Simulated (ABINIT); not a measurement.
Crystal: BAsO4.

```
As O B
1.0
    -2.22900    2.22900    3.39800
     2.22900   -2.22900    3.39800
     2.22900    2.22900   -3.39800
As O B
1 4 1
Cartesian
  0.0000 0.0000 0.0000
  3.2989 0.7133 -0.9514
  1.5157 1.0699 4.3494
  -1.0699 1.5157 2.4466
  0.7133 1.1591 0.9514
  0.0000 2.2290 1.6990
```

* Program: ABINIT 10.8.3 (patched build)
* Task: single point
* Functional: PBE
* Potentials or basis: JTH PAW PBE v2.0
* Cutoff: 626 eV
* k mesh: 8 × 8 × 8
* Occupations: fermi-dirac, width 0.05 eV
* Spin: no spin polarisation

On this cell: pressure 9.7 GPa; largest force 1.898 eV/Å; band gap on the k mesh 5.17 eV, indirect (least direct gap 5.60 eV).

The same run follows on a disturbed copy (atoms moved at random, drawn with an rms of 0.05 Å):

```
As O B
1.0
    -2.22900    2.22900    3.39800
     2.22900   -2.22900    3.39800
     2.22900    2.22900   -3.39800
As O B
1 4 1
Direct
  0.98267 0.99566 0.98794
  0.01111 0.61203 0.89828
  0.88482 0.96036 0.57336
  0.70063 0.11281 0.09339
  0.41060 0.31914 0.44264
  0.74972 0.26310 0.50260
```

What changes?

The energy moves by +105.6 meV/atom; pressure 11.3 GPa; largest force 5.081 eV/Å; band gap on the k mesh 5.01 eV, indirect (least direct gap 5.48 eV).

Forces in eV/Å, atoms in the order of the input:
```
As   1.019  2.728  3.940
O   -3.885  2.135 -1.951
O    0.237 -3.280  2.114
O    4.327 -1.390 -2.272
O   -1.201 -0.204 -0.944
B   -0.497  0.011 -0.888
```

Stress tensor (GPa, compression positive):
```
13.14 -6.23 -5.10
-6.23  7.32 -4.46
-5.10 -4.46 13.32
```

Caveats: the atomic spheres overlap; forces of over 1 eV/Å show positions far from the minimum, so gaps and moduli don't describe the material at rest (some runs).

A k mesh can miss the band edges.

Run times: of two timed runs behind this (PBE single point; inputs of 6 atoms), the shorter took 5 min of wall time and the longer 15 min, on one thread of Arm Neoverse V2. Launch command: `abinit run.abi > log 2>&1`. The hosts were shared, so the times are rough.
